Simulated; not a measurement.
## A plane-wave run on BI3

Input file of the program:

```yaml
crystal:
  lattice:
    - [7.030862, 0.0, 0.0]
    - [-3.515431, 6.088908, 0.0]
    - [0.0, 0.0, 7.406296]
  atoms:
    - { symbol: B, position: [0.3333, 0.6667, 0.25] }
    - { symbol: B, position: [0.6666, 0.3333, 0.75] }
    - { symbol: I, position: [0.0393, 0.357, 0.25] }
    - { symbol: I, position: [0.6823, 0.0393, 0.75] }
    - { symbol: I, position: [0.643, 0.6823, 0.25] }
    - { symbol: I, position: [0.9607, 0.643, 0.75] }
    - { symbol: I, position: [0.3177, 0.9607, 0.25] }
    - { symbol: I, position: [0.357, 0.3177, 0.75] }
  symmetry: { tolerance: 0.0003 }
kpoints:
  mp_grid: { grid: [4, 4, 4], shift: [0, 0, 0] }
  band_path:
    path:
      - [0.0, 0.0, 0.0]
      - [0.49999991, 1.2e-07, 0.0]
      - [0.33333327, 0.33333351, 0.0]
      - [0.0, 0.0, 0.0]
      - [0.0, 0.0, 0.5]
      - [0.49999991, 1.2e-07, 0.5]
      - [0.33333327, 0.33333351, 0.5]
      - [0.0, 0.0, 0.5]
      - [0.49999991, 1.2e-07, 0.5]
      - [0.49999991, 1.2e-07, 0.0]
      - [0.33333327, 0.33333351, 0.5]
    npoints: 6
magnetization:
  spin_polarized: false
scf:
  occupations: { method: fermi_dirac }
  lower_state_search: "off"
  max_iter: 200
hamiltonian:
  pseudopotentials: { kind: paw }
  xc: pbe
basis:
  ecutwfc: 420
  fft_grid_basis: typed
output:
  forces: true
  stress: true
  eigenvalues: true
  bader: true
  populations: true
  elf: true
  write_potential: true
  volumetric_format: npy
  dos:
    e_range: [-12, 8]
    de: 0.05
    projected: { site_lists: { B: [B], I: [I] } }
checkpoint:
  read: saved_state
```

The run starts from an earlier solution of this cell. 

Output (shortened):

```
SCF iter   1: F=—  Δρ=5.97e-4  dr2=2.38e-3
SCF iter   2: F=—  Δρ=2.25e-4  dr2=2.08e-4
SCF iter   3: F=—  Δρ=1.16e-4  dr2=5.79e-5
SCF iter   4: F=—  Δρ=2.19e-5  dr2=1.76e-6
SCF iter   5: F=—  Δρ=6.75e-6  dr2=1.74e-7
SCF iter   6: F=-45389.6189 eV  Δρ=1.48e-6  dr2=8.30e-9
Free energy (F): -45389.6189 eV
Harris-Foulkes:  -45389.6189 eV  (|F-HF|=1.49e-8)
Internal energy: -45389.6189 eV  (E = F + TS)
E sigma→0 (E₀):  -45389.6189 eV
Entropy (-TS):    0.0000 eV (-0.001 meV/atom)
Fermi energy:    4.4808 eV
--- Per-component energies (eV) ---
  E_band       = -2517.0847
  E_kinetic    = 1217.6113
  E_local      = -13299.4523  (includes V_loc(G=0)·N_el)
  E_nonlocal   = -519.7363
  E_hartree    = 6713.6675
  E_xc         = -825.7339
  E_vxc        = -838.3738  (∫ρ·V_xc dr)
  E_paw        = -29054.6166  (= ΣΔE_a)
  E_vpaw       = -2504.4704  (= ΣTr[D̂ρ^β])
  E_aug_tail   =  0.0000  (compensation charges beyond the density's cutoff)
  E_ewald      = -9621.3586
  E_smearing   =  0.0000  (= −TS)
--- Forces (eV/Å), atoms counted from 1 ---
  atom   1  B      0.0000     0.0000     0.0000
  atom   2  B      0.0000     0.0000     0.0000
  atom   3  I      0.0171    -0.0034     0.0000
  atom   4  I      0.0114     0.0131     0.0000
  atom   5  I     -0.0056     0.0165     0.0000
  atom   6  I     -0.0171     0.0034     0.0000
  atom   7  I     -0.0114    -0.0131     0.0000
  atom   8  I      0.0056    -0.0165     0.0000
--- Stress (GPa, compression-positive) ---
        0.8183       0.0000       0.0000
        0.0000       0.8183       0.0000
        0.0000       0.0000       0.8149
  P = ⅓ Tr σ = 0.8171 GPa (8.171 kbar)
```

Origin: a database entry at a rescaled volume.

The run behind this (8 atoms in its input) took 84 s of wall time on one thread (processor not recorded). The program was a development build.
